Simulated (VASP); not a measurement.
**CdI2: equation of state with PBE**

The system is CdI2.

```
I Cd
1.0
     4.24400    0.00000    0.00000
    -2.12200    3.67541    0.00000
     0.00000    0.00000    6.85900
I Cd
2 1
Direct
  0.66667 0.33333 0.75080
  0.33333 0.66667 0.24920
  0.00000 0.00000 0.00000
```

* Program: VASP 6.6.1
* Task: equation of state
* Functional: PBE
* Potentials or basis: VASP PAW PBE potentials, release 64 (I, Cd)
* Cutoff: 520 eV
* k mesh: 7 × 7 × 4
* Occupations: fermi-dirac, width 0.05 eV
* Spin: no spin polarisation

- Equilibrium volume: 37.85 Å³/atom (rough: see the caveat)
- Bulk modulus at fixed shape and positions: 29 GPa (rough)

Energy against volume, from the lowest point:
| volume (Å³/atom) | energy (meV/atom) |
| --- | --- |
| 33.523 | 56.44 |
| 34.237 | 37.75 |
| 34.950 | 23.33 |
| 35.663 | 12.73 |
| 36.377 | 5.55 |
| 37.090 | 1.41 |
| 37.803 | 0.00 |

All runs of the series together: 2.7 min on 1 thread of Intel(R) Xeon(R) 6975P-C (Granite Rapids) (shared host).

Caveat: the minimum lies near or beyond the end of the volumes run; the cell was scaled at fixed shape and fractional positions, which overstates the stiffness of a crystal with free parameters, most of all of layers and chains; this functional lacks dispersion, which binds the layers, so the pressure and a relaxed spacing across them are unreliable. Spin-orbit coupling is left out, which matters for the levels of I.
